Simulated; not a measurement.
# YPb3: how well frozen cores do

The same cell of YPb3 is computed with all-electron LAPW, frozen-core PAW and datasets made for this crystal, to set the results side by side.

Computed with an electronic-structure code (DFT PBE, scalar-relativistic, unless a step's input says otherwise).

**1. The system as given**

It takes space group Pm-3m (No. 221, cubic). The conventional cell has a = 4.823 Å, b = 4.823 Å, c = 4.823 Å, α = 90.00°, β = 90.00°, γ = 90.00°. Around Y (site symmetry m-3m) lie 12 Pb at 3.41 Å. Pb (site symmetry 4/mmm) is surrounded by 4 Y at 3.41 Å and 8 Pb at 3.41 Å.

As a file:

```cif
data_structure
_symmetry_space_group_name_H-M 'P 1'
_symmetry_Int_Tables_number 1
_cell_length_a 4.8230
_cell_length_b 4.8230
_cell_length_c 4.8230
_cell_angle_alpha 90.000
_cell_angle_beta 90.000
_cell_angle_gamma 90.000
_cell_volume 112.19
loop_
_atom_site_label
_atom_site_type_symbol
_atom_site_fract_x
_atom_site_fract_y
_atom_site_fract_z
_atom_site_occupancy
Y1 Y 0.00000 0.00000 0.00000 1
Pb1 Pb 0.00000 0.50000 0.50000 1
Pb2 Pb 0.50000 0.00000 0.50000 1
Pb3 Pb 0.50000 0.50000 0.00000 1
```

The cell is a deposited one (Crystallography Open Database entry 1523308); the temperature and pressure of the measurement aren't taken into account, and nothing was relaxed.

Atoms are numbered in the order of the input: Y1, Pb2, Pb3, Pb4.

**2. All-electron LAPW**

input.yaml reads:

```yaml
crystal:
  lattice:
    - [4.823, 0.0, 0.0]
    - [0.0, 4.823, 0.0]
    - [0.0, 0.0, 4.823]
  atoms:
    - { symbol: "Y", position: [0.0, 0.0, 0.0] }
    - { symbol: Pb, position: [0.0, 0.5, 0.5] }
    - { symbol: Pb, position: [0.5, 0.0, 0.5] }
    - { symbol: Pb, position: [0.5, 0.5, 0.0] }
kpoints:
  mp_grid: { grid: [7, 7, 7] }
  band_path:
    path:
      - [0.0, 0.0, 0.0]
      - [0.0, 0.5, 0.0]
      - [0.5, 0.5, 0.0]
      - [0.0, 0.0, 0.0]
      - [0.5, 0.5, 0.5]
      - [0.0, 0.5, 0.0]
      - [0.5, 0.5, 0.5]
      - [0.5, 0.5, 0.0]
    npoints: 8
scf:
  occupations: { method: fermi_dirac, width: 0.03 }
hamiltonian:
  xc: pbe
  pseudopotentials: { kind: all_electron, lapw: { basis_error: 0.0005 } }
output:
  forces: true
  stress: true
  eigenvalues: true
  populations: true
  dos: { projected: true, de: 0.2, e_range: [-14, 8] }
```

**3. Frozen-core PAW**

Changes to input.yaml since step 2:

```diff
@@ -27,3 +27,3 @@
   xc: pbe
-  pseudopotentials: { kind: all_electron, lapw: { basis_error: 0.0005 } }
+  pseudopotentials: { kind: paw }
 output:
@@ -32,3 +32,5 @@
   eigenvalues: true
+  efg: { contact_densities: true }
   populations: true
+  bader: true
   dos: { projected: true, de: 0.2, e_range: [-14, 8] }
```

**4. Datasets made for this crystal**

Changes to input.yaml since step 3:

```diff
@@ -27,3 +27,3 @@
   xc: pbe
-  pseudopotentials: { kind: paw }
+  pseudopotentials: { kind: all_electron, datasets: crystal }
 output:
@@ -33,4 +33 @@
   efg: { contact_densities: true }
-  populations: true
-  bader: true
-  dos: { projected: true, de: 0.2, e_range: [-14, 8] }
```

(Steps that only read results are left out.)

**Question.** What will these runs give? Wanted: pressure; gap; Bader charges.

As calculated:

| quantity | value |
| --- | --- |
| pressure | LAPW 2.46, PAW 2.45, crystal datasets 2.46 GPa |
| gap (LAPW) | none |
| Bader charges (PAW) | Y1 +1.40, Pb2 -0.47 e |

In words: At this geometry the cell is under compression of 2.5 GPa, so it would expand if let go. With 129 electrons in the bands of a cell, and no spin, a band must be partly filled: it is a metal at this level. Pb 6p carries the largest share, 59 %, of the projected states within 0.3 eV of the Fermi level. The projection holds only the free atom's occupied shells (Y 5s, Y 4d, Pb 6s, Pb 6p in this range). The field gradient at Pb2, the largest by crystal datasets, is 30.43 by PAW and 30.52 by crystal datasets (10²¹ V/m²), within 5 %. Spin–orbit coupling is left out, which moves gradients at and beside heavy atoms by some per cent and at worst by a factor of two. In pressure, PAW differs from LAPW by less than 0.01 GPa. LAPW took about 2.6 times as long as PAW (51 s against 20 s, on a shared host and with the outputs that each input asks for). Spin-orbit coupling is left out, though the cell holds Pb; in elements this heavy it can shift bands and gaps by tenths of an eV.
